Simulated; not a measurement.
Co: the effect of functional

Crystal: Co.

```
Co
1.0
     2.52048    0.00000    0.00000
    -1.26024    2.18280    0.00000
     0.00000    0.00000    4.10001
Co
2
Direct
  0.66667 0.33333 0.75000
  0.33333 0.66667 0.25000
```

The cell isn't the ideal one: volume scaled by 1.06.

Alike in all runs:

- Program: an electronic-structure code
- Task: single point
- Potentials or basis: all-electron LAPW, scalar-relativistic
- Cutoff: 301 eV (chosen from the basis error)
- Basis error allowed: 0.001 eV/atom
- k mesh: 12 × 12 × 7
- Occupations: fermi-dirac, width 0.05 eV
- Spin: collinear spin, ferromagnetic start
- Starting moments: [2.0, 2.0] μB

Problem. One run gave: pressure -24.3 GPa; moment 3.24 μB. Which functional did it use?
A. PBEsol
B. r2SCAN
C. LDA

Solution. C.

```tsv
functional	pressure (GPa)	moment (μB)
LDA	-24.3	3.24
PBEsol	-16.5	3.31
r2SCAN	-11.9	3.59
```

Wall-clock times with 2 atoms in the input: LDA single point, 16 s; PBEsol single point, 20 s; r2SCAN single point, 72 s. They ran on 2 threads of Arm Neoverse V1. This isn't a like-for-like benchmark. The hosts were shared, and the program was a development build.
